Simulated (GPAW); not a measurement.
Crystal: NbRu.

```
Ru Nb
1.0
     3.18400    0.00000    0.00000
     0.00000    3.18400    0.00000
     0.00000    0.00000    3.18400
Ru Nb
1 1
Direct
  0.50000 0.50000 0.50000
  0.00000 0.00000 0.00000
```

Base run:

```yaml
Program: GPAW 26.7.0
Functional: RPBE
Potentials_or_basis: the program's PAW data sets (release 1.2.1) made for this functional
Cutoff: 600 eV
Basis: pw
k_mesh: 8 × 8 × 8
Occupations: gaussian, width 0.05 eV
Spin: no spin polarisation
```

Its results: band gap on the k mesh none (metal or under the smearing width); pressure 0.8 GPa.

**Question.** The run is repeated on the same cell with these changes: functional from RPBE to LDA. What comes out?

**Answer.** Band gap on the k mesh none (metal or under the smearing width); pressure -15.3 GPa.

LDA binds more tightly than RPBE, so the same cell stands under less pressure.

Caveats: so large a pressure means that the cell lies far from this level's equilibrium, or that cutoff or potentials fall short (some runs).

Wall time of the runs with 2 atoms in the input: LDA single point, 22 s; RPBE single point, 24 s. They ran on one thread of Arm Neoverse V1. This isn't a like-for-like benchmark. The hosts were shared with other jobs.
